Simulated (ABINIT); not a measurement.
# Si (Ia-3) in ABINIT: notebook

One crystal, Si, is run at these levels: r2SCAN; tasks: band structure, equation of state.

Program: ABINIT 10.8.3 (patched build). These are calculated values, not measurements. Logs are shortened: lines on timing, memory, paths and dates and some standing lists are left out, and cuts for length are marked. The log counts tension as positive stress, the text compression.

## Step 1: Starting point

It takes space group Ia-3 (No. 206, cubic). The conventional cell has a = 6.656 Å, b = 6.656 Å, c = 6.656 Å, α = 90.00°, β = 90.00°, γ = 90.00°. Si (site symmetry 3) has 4 Si at 2.34 to 2.39 Å as nearest neighbours.

This isn't the form of Si at room conditions, which is diamond.

## Step 2: Band structure, r2SCAN

run.abi reads:

```
ndtset 2

pp_dirpath "./"
pseudos "Si.GGA_PBE-JTH.xml"

acell 3*1.0 Angstrom
rprim
    -3.3278250000     3.3278250000     3.3278250000
     3.3278250000    -3.3278250000     3.3278250000
     3.3278250000     3.3278250000    -3.3278250000
ntypat 1
znucl 14
natom 8
typat 1 1 1 1 1 1 1 1
xred
     0.7031140000     0.7031140000     0.7031140000
     0.5000000000     0.0000000000     0.7968860000
     0.0000000000     0.7968860000     0.5000000000
     0.7968860000     0.5000000000     0.0000000000
     0.2968860000     0.2968860000     0.2968860000
     0.5000000000     0.0000000000     0.2031140000
     0.0000000000     0.2031140000     0.5000000000
     0.2031140000     0.5000000000     0.0000000000

ecut 18.0
pawecutdg 36.0

ixc -497498
usekden 1
pawxcdev 0

occopt 3
tsmear 0.05 eV

nstep 100

iomode 3
prtwf 0
prteig 0
prtebands 0
prtden1 1
prtkden1 1

kptopt1 1
ngkpt1 6 6 6
nshiftk1 1
shiftk1 0.0 0.0 0.0
nband1 21
tolvrs1 1.0e-7

iscf2 -2
getden2 1
getkden2 1
nband2 27
nbdbuf2 4
tolwfr2 1.0e-11
kptopt2 -5
ndivsm2 6
prteig2 1
kptbounds2
     0.0000000000     0.0000000000     0.0000000000
     0.5000000000    -0.5000000000     0.5000000000
     0.0000000000     0.0000000000     0.5000000000
     0.0000000000     0.0000000000     0.0000000000
     0.2500000000     0.2500000000     0.2500000000
     0.5000000000    -0.5000000000     0.5000000000
```

Potentials or basis: JTH PAW PBE v2.0.

Started as:

```bash
$ mpirun --bind-to none -np 4 abinit run.abi > log 2>&1
```

run.abo:

```text
.Version 10.8.3 of ABINIT
 DATASET    1 : space group Ia -3 (#206); Bravais cI (body-center cubic)
================================================================================
 Values of the parameters that define the memory need for DATASET  1.
     intxc =       0    ionmov =       0      iscf =      17    lmnmax =       8
     lnmax =       4     mgfft =      45  mpssoang =       2    mqgrid =    3001
     natom =       8  nloc_mem =       2    nspden =       1   nspinor =       1
    nsppol =       1      nsym =      24    n1xccc =       1    ntypat =       1
    occopt =       3   xclevel =       2
       mpw =        3651          nfft =       91125          nkpt =          18
Pmy_natom=         2
 PAW method is used; the additional fine FFT grid is defined by:
   mgfftf=        60    nfftf =    216000
================================================================================
================================================================================

 DATASET    2 : space group Ia -3 (#206); Bravais cI (body-center cubic)
================================================================================
 Values of the parameters that define the memory need for DATASET  2.
     intxc =       0    ionmov =       0      iscf =      -2    lmnmax =       8
     lnmax =       4     mgfft =      45  mpssoang =       2    mqgrid =    3001
     natom =       8  nloc_mem =       2    nspden =       1   nspinor =       1
    nsppol =       1      nsym =      24    n1xccc =       1    ntypat =       1
    occopt =       3   xclevel =       2
       mpw =        3649          nfft =       91125          nkpt =          35
Pmy_natom=         2
 PAW method is used; the additional fine FFT grid is defined by:
   mgfftf=        60    nfftf =    216000
================================================================================
================================================================================

--------------------------------------------------------------------------------
------------- Echo of variables that govern the present computation ------------
--------------------------------------------------------------------------------
 -outvars: echo values of preprocessed input variables --------
            acell      1.8897261259E+00  1.8897261259E+00  1.8897261259E+00 Bohr
              amu      2.80855000E+01
             ecut      1.80000000E+01 Hartree
           getden1          0
           getden2          1
[... 809 lines left out ...]
              =  1.000000000000  1.000000000000  1.000000000000 angstroms
 Eigenvalues (hartree) for nkpt=  35  k points:
 kpt#   1, nband= 27, wtk=  1.00000, kpt=  0.0000  0.0000  0.0000 (reduced coord)
  -0.25107   -0.08506   -0.07072   -0.07072   -0.07072   -0.01074   -0.01074   -0.01074
   0.04648    0.04648    0.08140    0.08140    0.08140    0.17848    0.17848    0.20259
   0.30707    0.30707    0.30707    0.38262    0.38262    0.38262    0.44621    0.44621
   0.44621    0.46820    0.46820
 kpt#   2, nband= 27, wtk=  1.00000, kpt=  0.0625 -0.0625  0.0625 (reduced coord)
  -0.24924   -0.09207   -0.08002   -0.07066   -0.06944   -0.01464   -0.01009    0.00090
   0.04149    0.05326    0.08399    0.08966    0.09276    0.16485    0.17891    0.19938
   0.30788    0.30898    0.32544    0.36172    0.37499    0.37516    0.44152    0.44369
   0.44873    0.45230    0.46944
 kpt#   3, nband= 27, wtk=  1.00000, kpt=  0.1250 -0.1250  0.1250 (reduced coord)
  -0.24374   -0.10558   -0.09762   -0.07156   -0.07111   -0.02120   -0.00875    0.02494
   0.03643    0.07157    0.09222    0.10990    0.11646    0.13194    0.17982    0.20060
   0.30909    0.31404    0.32450    0.35549    0.35649    0.36027    0.41144    0.43599
   0.44014    0.45033    0.45958
 kpt#   4, nband= 27, wtk=  1.00000, kpt=  0.1875 -0.1875  0.1875 (reduced coord)
  -0.23464   -0.11999   -0.11516   -0.07692   -0.07576   -0.02260   -0.00926    0.03733
[... 144 lines left out ...]
  -0.16728   -0.16728   -0.16651   -0.08889   -0.08214   -0.08214    0.00780    0.08915
   0.08978    0.08978    0.14680    0.14680    0.14916    0.20079    0.22466    0.22466
   0.24225    0.29956    0.31661    0.31661    0.34988    0.36327    0.36327    0.37238
   0.37238    0.38599    0.41219
 kpt#  34, nband= 27, wtk=  1.00000, kpt=  0.4643 -0.3929  0.4643 (reduced coord)
  -0.16147   -0.16147   -0.16115   -0.09904   -0.09756   -0.09756    0.02874    0.09387
   0.09387    0.09435    0.13938    0.13938    0.14043    0.22095    0.23565    0.23692
   0.23692    0.31594    0.33603    0.33603    0.35044    0.36748    0.36748    0.37728
   0.37728    0.38255    0.39754
 kpt#  35, nband= 27, wtk=  1.00000, kpt=  0.5000 -0.5000  0.5000 (reduced coord)
  -0.15857   -0.15857   -0.15857   -0.10368   -0.10368   -0.10368    0.03876    0.09599
   0.09599    0.09599    0.13587    0.13587    0.13587    0.21816    0.24130    0.24130
   0.24130    0.34796    0.35335    0.35335    0.35335    0.35631    0.35631    0.35631
   0.38147    0.38147    0.38147

== END DATASET(S) ==============================================================
================================================================================

 -outvars: echo values of variables after computation  --------
            acell      1.8897261259E+00  1.8897261259E+00  1.8897261259E+00 Bohr
           etotal1    -1.7253599154E+01
            fcart1    -2.2232899495E-03 -2.2232899495E-03 -2.2232899495E-03
                       2.2232899495E-03  2.2232899495E-03 -2.2232899495E-03
                       2.2232899495E-03 -2.2232899495E-03  2.2232899495E-03
                      -2.2232899495E-03  2.2232899495E-03  2.2232899495E-03
                       2.2232899495E-03  2.2232899495E-03  2.2232899495E-03
                      -2.2232899495E-03 -2.2232899495E-03  2.2232899495E-03
                      -2.2232899495E-03  2.2232899495E-03 -2.2232899495E-03
                       2.2232899495E-03 -2.2232899495E-03 -2.2232899495E-03
            rprim     -3.3278250000E+00  3.3278250000E+00  3.3278250000E+00
                       3.3278250000E+00 -3.3278250000E+00  3.3278250000E+00
                       3.3278250000E+00  3.3278250000E+00 -3.3278250000E+00
           strten1     3.4314052515E-05  3.4314052515E-05  3.4314052515E-05
                       0.0000000000E+00  0.0000000000E+00  0.0000000000E+00
           xangst      2.3398403470E+00  2.3398403470E+00  2.3398403470E+00
                       9.8798465295E-01  4.3158096530E+00 -9.8798465295E-01
                       4.3158096530E+00 -9.8798465295E-01  9.8798465295E-01
                      -9.8798465295E-01  9.8798465295E-01  4.3158096530E+00
                       9.8798465295E-01  9.8798465295E-01  9.8798465295E-01
                      -9.8798465295E-01  2.3398403470E+00  9.8798465295E-01
                       2.3398403470E+00  9.8798465295E-01 -9.8798465295E-01
                       9.8798465295E-01 -9.8798465295E-01  2.3398403470E+00
             xred      7.0311400000E-01  7.0311400000E-01  7.0311400000E-01
                       5.0000000000E-01 -2.1245557410E-17  7.9688600000E-01
                       3.5912419561E-18  7.9688600000E-01  5.0000000000E-01
                       7.9688600000E-01  5.0000000000E-01 -3.2039103039E-18
                       2.9688600000E-01  2.9688600000E-01  2.9688600000E-01
                       5.0000000000E-01 -1.6611278367E-17  2.0311400000E-01
                      -1.1144297248E-17  2.0311400000E-01  5.0000000000E-01
                       2.0311400000E-01  5.0000000000E-01  5.8778365647E-18
 Calculation completed.
```

Wall time 5 min (4 MPI ranks of Arm Neoverse V2, shared host); peak memory 0.76 GiB.

Results:

- Free energy: -469.4944 eV
- Pressure: -1.0 GPa
- Largest force: 0.198 eV/Å
- Band gap on the k mesh: none (metal or under the smearing width)
- Valence electrons inside the program's atomic spheres: Si 1.51 (radii [1.0104] Å)

Forces on the atoms (eV/Å):
```
Si  -0.114 -0.114 -0.114
Si   0.114  0.114 -0.114
Si   0.114 -0.114  0.114
Si  -0.114  0.114  0.114
Si   0.114  0.114  0.114
Si  -0.114 -0.114  0.114
Si  -0.114  0.114 -0.114
Si   0.114 -0.114 -0.114
```

Levels at the corners of the path, in eV from the Fermi level:
```csv
point,band 12,band 13,band 14,band 15,band 16,band 17,band 18,band 19,band 20,band 21
Γ,-4.29,-4.29,-1.65,-1.65,-1.00,1.85,1.85,1.85,3.90,3.90
H,-2.81,-2.81,-0.57,0.06,0.06,0.06,2.96,3.11,3.11,3.11
N,-2.88,-2.34,-2.34,-1.49,-1.49,0.48,0.48,2.22,2.22,2.35
Γ,-4.29,-4.29,-1.65,-1.65,-1.00,1.85,1.85,1.85,3.90,3.90
P,-3.41,-3.31,-3.31,-3.31,-3.31,2.38,2.38,2.38,2.38,3.18
H,-2.81,-2.81,-0.57,0.06,0.06,0.06,2.96,3.11,3.11,3.11
```

Caveat: totals of a meta-GGA on PAW files have another zero than those of a GGA; the PAW data sets were made with another functional, which shifts forces and pressure a little.

## Step 3: Equation of state, r2SCAN

run.abi reads:

```
ndtset 7
scalecart1 3*0.9795861087
scalecart2 3*0.9864848297
scalecart3 3*0.9932883884
scalecart4 3*1.0000000000
scalecart5 3*1.0066227096
scalecart6 3*1.0131594038
scalecart7 3*1.0196128224

pp_dirpath "./"
pseudos "Si.GGA_PBE-JTH.xml"

acell 3*1.0 Angstrom
rprim
    -3.3278250000     3.3278250000     3.3278250000
     3.3278250000    -3.3278250000     3.3278250000
     3.3278250000     3.3278250000    -3.3278250000
ntypat 1
znucl 14
natom 8
typat 1 1 1 1 1 1 1 1
xred
     0.7031140000     0.7031140000     0.7031140000
     0.5000000000     0.0000000000     0.7968860000
     0.0000000000     0.7968860000     0.5000000000
     0.7968860000     0.5000000000     0.0000000000
     0.2968860000     0.2968860000     0.2968860000
     0.5000000000     0.0000000000     0.2031140000
     0.0000000000     0.2031140000     0.5000000000
     0.2031140000     0.5000000000     0.0000000000

ecut 18.0
pawecutdg 36.0

kptopt 1
ngkpt 3 3 3
nshiftk 1
shiftk 0.0 0.0 0.0

ixc -497498
usekden 1
pawxcdev 0

nband 21
occopt 3
tsmear 0.05 eV

nstep 100
tolvrs 1.0e-7

iomode 3
prtwf 0
prtden 0
prteig 0
prtebands 0
prtvol 2
```

Potentials or basis: JTH PAW PBE v2.0.

Started as:

```bash
$ mpirun --bind-to none -np 4 abinit run.abi > log 2>&1
```

It took 6.7 min on 4 MPI ranks of Arm Neoverse V2, shared host; peak memory 0.88 GiB.

The run converged. Its results:

```
Equilibrium volume                        : 18.22 Å³/atom
Bulk modulus at fixed shape and positions : 104 GPa
Pressure derivative of the bulk modulus   : 4.1 (rough: it moves with the points fitted)
```

Energy against volume, from the lowest point:
```
volume (Å³/atom)  energy (meV/atom)
          17.321              15.27
          17.690               4.85
          18.058               0.00
          18.427               0.20
          18.795               5.07
          19.164              14.02
          19.532              26.64
```

Caveat: the k mesh is coarse (spacing up to 0.45 Å⁻¹), so the values aren't converged; pressures at fixed basis lie under the slope of the energies; the cell was scaled at fixed shape and fractional positions, which overstates the stiffness of a crystal with free parameters, most of all of layers and chains; the PAW data sets were made with another functional, which shifts forces and pressure a little.
